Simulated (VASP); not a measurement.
**ScGa3 under changes of volume**

One of the cells (17.511 Å³/atom); the others are scaled copies at fixed shape and fractional positions:

```
Ga Sc
1.0
     4.12212    0.00000    0.00000
     0.00000    4.12212    0.00000
     0.00000    0.00000    4.12212
Ga Sc
3 1
Direct
  0.50000 0.50000 0.00000
  0.50000 0.00000 0.50000
  0.00000 0.50000 0.50000
  0.00000 0.00000 0.00000
```

| Property | Result |
| --- | --- |
| Program | VASP 6.6.1 |
| Functional | PBE |
| Potentials or basis | VASP PAW PBE potentials, release 64 (Ga_d, Sc_sv) |
| Cutoff | 520 eV |
| k mesh | 7 × 7 × 7 |
| Occupations | fermi-dirac, width 0.05 eV |
| Spin | no spin polarisation |

```csv
volume (Å³/atom),energy over the lowest point (meV/atom),pressure (GPa)
16.137,27.57,6.9
16.481,?,?
16.824,6.86,3.1
17.511,0.00,0.2
17.854,0.63,-1.0
18.197,3.71,-2.2
```

Problem. What does the run at 16.481 Å³/atom give?

Solution. Energy over the lowest point 15.18 meV/atom; pressure 4.9 GPa.

Worked out: A Birch-Murnaghan fit of order 3 (a polynomial in V^(-2/3)) to the other rows has its minimum at 17.58 Å³/atom with B0 = V·E''(V) = 61 GPa and B' = 5.6. It gives 15.25 meV/atom at 16.481 Å³/atom, against the run's 15.18, and -dE/dV = 4.8 GPa, against 4.9.

Energies are extrapolated to zero smearing.

Cost: 6 timed runs behind this (PBE equation of state; inputs of 4 atoms) took 25 to 33 s of wall time each (median 29 s), on one MPI rank of AMD EPYC 9R45 (Zen 5). Launch command: `mpirun -np 1 vasp_std > vasp.out`. The hosts were shared, so the times are rough.
